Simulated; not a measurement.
**ScS: a hydrostatic pressure series**

An exercise on one series of results from a longer session: the logs are not shown, and one member is left open.

Program: an electronic-structure code. Level of theory: DFT PBEsol, scalar-relativistic, plane waves, PAW. These are calculated values, not measurements.

1 further run of the same task is left out (set aside as unsound or not needed).

### The structure to begin with

It takes space group Fm-3m (No. 225, cubic). The conventional cell has a = 5.147 Å, b = 5.147 Å, c = 5.147 Å, α = 90.00°, β = 90.00°, γ = 90.00°. Sc (site symmetry m-3m) is surrounded by 6 S at 2.57 Å. S (site symmetry m-3m) is surrounded by 6 Sc at 2.57 Å.

As a file:

```cif
data_structure
_symmetry_space_group_name_H-M 'Fm-3m'
_symmetry_Int_Tables_number 225
_cell_length_a 5.1472
_cell_length_b 5.1472
_cell_length_c 5.1472
_cell_angle_alpha 90.000
_cell_angle_beta 90.000
_cell_angle_gamma 90.000
_cell_volume 136.37
loop_
_atom_site_label
_atom_site_type_symbol
_atom_site_symmetry_multiplicity
_atom_site_Wyckoff_symbol
_atom_site_fract_x
_atom_site_fract_y
_atom_site_fract_z
_atom_site_occupancy
Sc1 Sc 4 b 0.50000 0.00000 0.00000 1
S1 S 4 a 0.00000 0.00000 0.00000 1
```

This cell was relaxed beforehand with the same method: volume 17.05 Å³/atom, gap on the mesh none (metal).

The first run:

File input.yaml:

```yaml
crystal:
  lattice:
    - [0.0, 2.5820081598, 2.5820081598]
    - [2.5820081598, 0.0, 2.5820081598]
    - [2.5820081598, 2.5820081598, 0.0]
  atoms:
    - { symbol: Sc, position: [0.5, 0.5, 0.5] }
    - { symbol: S, position: [0.0, 0.0, 0.0] }
basis:
  ecutwfc: 420
kpoints:
  mp_grid: { grid: [14, 14, 14] }
hamiltonian:
  xc: pbesol
scf:
  occupations: { method: gaussian, width: 0.1 }
output:
  forces: true
  stress: true
  eigenvalues: true
relax:
  adjacent_minimum: "off"
  f_tol: 0.008
  max_steps: 50
  cell: { stress_tol: 0.08, p_target: -1.0 }
```

Run with:

```console
$ dft run input.yaml --threads 1 --pin off --max-ram 1331MiB --backend cpu --events-out ev --progress --plain --runs-dir out
```

Among the steps run: Relaxing at -1 GPa; Target pressure 1 GPa; 4 GPa; Target pressure 12 GPa; Relaxing at 25 GPa; Target pressure 50 GPa; Target pressure 90 GPa.

One table of the session follows, with a row left open; its other results are not shown here.

Lengths are those of the vectors of the cell that was run:

```
P (GPa)  V (Å³/atom)  a (Å)  b (Å)  c (Å)  ΔH (eV/atom)
     -1        17.21  3.652  3.652  3.652        -0.107
      0        17.05  3.640  3.640  3.640         0.000
      1        16.90  3.629  3.629  3.629         0.106
      4        16.47  3.598  3.598  3.598         0.418
     12        15.58  3.532  3.532  3.532         1.217
     25        14.50  3.449  3.449  3.449         2.435
     50            ?      ?      ?      ?             ?
     90        11.71  3.211  3.211  3.211         7.664
```

Estimate the missing values for P (GPa) = 50.

Worked estimate for «V (Å³/atom)». A straight line through the neighbours (25, 14.50) and (90, 11.71) gives 14.50 + (11.71 − 14.50) × (50 − 25) / (90 − 25) = 13.43; a parabola fitted to 3 rows on both sides gives 12.91.

**Answer.** V (Å³/atom): 13.11; a (Å): 3.335; b (Å): 3.335; c (Å): 3.335; ΔH (eV/atom): 4.580. In «V (Å³/atom)» the line misses by +0.32 and the parabola by -0.20.

ΔH is E + PV over the energy at zero pressure; a, b and c are the vectors of the computed cell. 

Limits of these values: Other structures may take over in this range; these runs cannot find them. Spin polarisation is off in the runs that give these values; a magnetic solution could lie lower.

Run times: 8 timed runs behind this (inputs of 2 atoms) needed 8.9 to 22 s of wall time each (median 13 s), on one thread of Intel Xeon Platinum 8259CL (Skylake/Cascade Lake), where recorded. For example: PBEsol cell relaxation, 15 s. Some hosts were shared, and the program was a development build.
